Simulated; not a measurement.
**Varying the input for TePb**

All trials start from this input:

```yaml
crystal:
  lattice:
    - [4.002287, 0.0, 0.0]
    - [0.0, 4.002287, 0.0]
    - [0.0, 0.0, 4.002287]
  atoms:
    - { symbol: Te, position: [0.5, 0.5, 0.5] }
    - { symbol: Pb, position: [0.0, 0.0, 0.0] }
basis:
  ecutwfc: 420
kpoints:
  mp_grid: { grid: [4, 4, 4] }
hamiltonian:
  xc: pbe
scf:
  occupations: { method: gaussian, width: 0.1 }
output:
  forces: true
  stress: true
  eigenvalues: true
```

Command:

```bash
dft run input.yaml --threads 1 --pin off --max-ram 1331MiB --backend cpu --events-out ev --progress --plain --runs-dir out
```

The run converges in 7 SCF iterations on 10 irreducible k-points: pressure 0.53 GPa, no gap.

Settings here are deliberately varied, not converged. Each trial's input is given as a difference from the reference's; energies are extrapolated to zero smearing where there is one, and pressure is positive in compression. Charged cells sit in a uniform background, and their pressures hang on that convention.

Trial 1:

```diff
 kpoints:
-  mp_grid: { grid: [4, 4, 4] }
+  mp_grid: { kspacing: 0.84 }
 hamiltonian:
-  xc: pbe
+  xc: pbesol
 scf:
-  occupations: { method: gaussian, width: 0.1 }
+  occupations: { method: tetrahedron }
+  eigensolver: { real_solve: false }
+  self_checks: high
+  max_iter: 77
```

The run converges in 8 SCF iterations on 4 irreducible k-points: pressure 4.78 GPa, no gap. It warns that the printed bands weren't solved further after the SCF; that forces and stress under tetrahedra may miss the energy's slope.

Trial 2:

```diff
 scf:
-  occupations: { method: gaussian, width: 0.1 }
+  occupations: { method: cold, width: 0.48 }
+  mixing: { algorithm: broyden, preconditioner: local_kerker }
+  initial_density: { chi_scale: 0, normalization: atom }
+  max_iter: 30
+  convergence: { dr2_threshold: "1e-4 eV" }
```

The run converges in 8 SCF iterations on 10 irreducible k-points: energy 14.4 meV per atom below the reference, pressure 0.39 GPa, no gap. It warns that the SCF threshold is loose for the forces; that the SCF threshold is loose for the stress.

Trial 3:

```diff
 kpoints:
-  mp_grid: { grid: [4, 4, 4] }
+  mp_grid: { grid: [4, 4, 4], shift: [1.5, 0, 0] }
 scf:
+  max_iter: 88
```

The program refuses the input:

```text
Error: invalid value for `kpoints.mp_grid.shift`: each number counts steps of the mesh from Γ, half a step is 0.5 and a whole step moves no point: type 0.5 for a flag of 1, and leave whole steps out of any other number: each must be finite and in (-1, 1); got [1.5, 0, 0]
```

Trial 4:

```diff
 basis:
+  ecutrho_ratio: 2
 hamiltonian:
+  dispersion: vdw-df
 scf:
+  eigensolver: { kind: davidson }
+  convergence: { dr2_threshold: -1.0e-06 }
+  max_iter: 93
```

The program refuses the input:

```text
Error: YAML parse error: error: line 16 column 15: hamiltonian.dispersion: `vdw-df` is not `none`, `rvv10`, `d3bj`, `d3bjatm`, `d4` or a map `{method: …, s8: …, a1: …, a2_bohr: …}` (numbers without units, a2 in bohr) or `{method: …, functional: …}`
```

Next try, with these keys changed back:

```diff
 hamiltonian:
-  dispersion: vdw-df
```

The program refuses the input:

```text
Error: invalid value for `scf.convergence.dr2_threshold`: must be finite and > 0; got -0.000001 eV
```

Next try, with these keys changed back:

```diff
 scf:
-  convergence: { dr2_threshold: -1.0e-06 }
```

The run converges in 7 SCF iterations on 10 irreducible k-points: energy 0.87 meV per atom above the reference, pressure 0.50 GPa, no gap. It warns that the density cutoff lies under the recommended one.

Trial 5:

```diff
 crystal:
   lattice:
-    - [4.002287, 0.0, 0.0]
-    - [0.0, 4.002287, 0.0]
-    - [0.0, 0.0, 4.002287]
+    - [5.772296706, 0.0, 0.0]
+    - [0.0, 5.772296706, 0.0]
+    - [0.0, 0.0, 5.772296706]
+total_charge: 33
 basis:
-  ecutwfc: 420
+  ecutwfc: "26 Ry"
 kpoints:
-  mp_grid: { grid: [4, 4, 4] }
+  mp_grid: { grid: [2, 2, 2] }
 scf:
+  max_iter: 55
+accuracy: medium
```

The program refuses the input:

```text
Error: inconsistent input (total_charge): 33 leaves -3.000 electrons of the 30 valence electrons — a charged cell must keep at least one electron
```

Next try, with these keys changed back:

```diff
-total_charge: 33
```

The run converges in 8 SCF iterations on 4 irreducible k-points: energy 2.07 eV per atom above the reference, pressure -2.74 GPa, no gap. It warns that the cutoff lies under the recommended one, 420 eV for these potentials.

Trial 6:

```diff
 basis:
-  ecutwfc: 420
+  precision: f64
 kpoints:
-  mp_grid: { grid: [4, 4, 4] }
+  mp_grid: { grid: [5, 1, 1], shift: [0.37, 0.89, 0.65] }
 hamiltonian:
-  xc: pbe
+  xc: pbesol
 scf:
-  occupations: { method: gaussian, width: 0.1 }
+  occupations: { method: tetrahedron }
+  mixing: { beta: 0.14, ndim: 6, preconditioner: kerker }
+  initial_density: { chi_scale: 0, normalization: atom }
+  max_iter: 63
```

The run converges in 9 SCF iterations on 5 irreducible k-points: pressure -1.19 GPa, gap on the sampled k-points 1.64 eV (the reference is a metal, so it comes from the sampling or the changed settings). It warns that the printed bands weren't solved further after the SCF; that the mesh lowers the symmetry; that forces and stress under tetrahedra may miss the energy's slope.